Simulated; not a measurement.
Bulk crystal (GaSe) after relaxation:

```cif
data_structure
_symmetry_space_group_name_H-M 'P6_3/mmc'
_symmetry_Int_Tables_number 194
_cell_length_a 3.7456
_cell_length_b 3.7456
_cell_length_c 16.3841
_cell_angle_alpha 90.000
_cell_angle_beta 90.000
_cell_angle_gamma 120.000
_cell_volume 199.07
loop_
_atom_site_label
_atom_site_type_symbol
_atom_site_symmetry_multiplicity
_atom_site_Wyckoff_symbol
_atom_site_fract_x
_atom_site_fract_y
_atom_site_fract_z
_atom_site_occupancy
Ga1 Ga 4 f 0.33333 0.66667 0.17578 1
Se1 Se 4 f 0.33333 0.66667 0.60419 1
```

Miller indices refer to the conventional cell of P6_3/mmc (No. 194), a = 3.746 Å, b = 3.746 Å, c = 16.384 Å, α = 90.00°, β = 90.00°, γ = 120.00°. The bulk's gap is 1.06 eV.

The (001) slab of 12 planes, 21.2 Å thick with 15 Å of vacuum as cut; outer planes Se (top) and Se (bottom).

These are results of DFT PBEsol, scalar-relativistic, plane waves, PAW, not measurements. Cutoff 420 eV; k points 9×9×1 on the computed 12-atom cell (Γ-centred); Gaussian smearing, width 0.05 eV; no spin polarisation. A dipole correction removes the field between periodic images along c.

The surface energy is small: either the cut is weakly bound (this functional has no dispersion correction), or the bulk reference is not the lowest structure.

Results for the relaxed slab:

| Quantity | Value |
| --- | --- |
| Surface energy (mean of both faces) | 0.02 J/m² |
| Gap of the slab on the mesh | 1.44 eV |

Relaxation lowers the energy by 0.000 J/m² a face; the largest move is 0.000 Å.

```
plane (bottom to top) atoms spacing to next, bulk (Å) relaxed (Å) change (%)
                    1     Se                      1.173        1.173         0.0
                    2     Ga                      2.432        2.432         0.0
                    3     Ga                      1.173        1.173         0.0
                    4     Se                      3.414        3.414         0.0
                    5     Se                      1.173        1.173         0.0
                    6     Ga                      2.432        2.432         0.0
                    7     Ga                      1.173        1.173         0.0
                    8     Se                      3.414        3.414         0.0
                    9     Se                      1.173        1.173         0.0
                   10     Ga                      2.432        2.432         0.0
                   11     Ga                      1.173        1.173         0.0
                   12     Se
```

An odd mesh misses points on the zone edge, so a gap read on it can be too wide.

Wall times, where recorded: PBEsol single point (2 runs, 8 to 12 atoms), 63 to 83 s each; PBEsol relaxation (12 atoms), 2.2 min; PBEsol cell relaxation (8 atoms), 2.4 min. They ran on one thread of Intel Xeon Platinum 8259CL (Skylake/Cascade Lake). Launch command: `dft run input.yaml --threads 1 --pin off --max-ram 2560MiB --backend cpu --events-out ev --progress --plain --runs-dir out`. The times give a sense of scale, and aren't a controlled comparison. The hosts were shared, so the times are rough. The program was a development build.
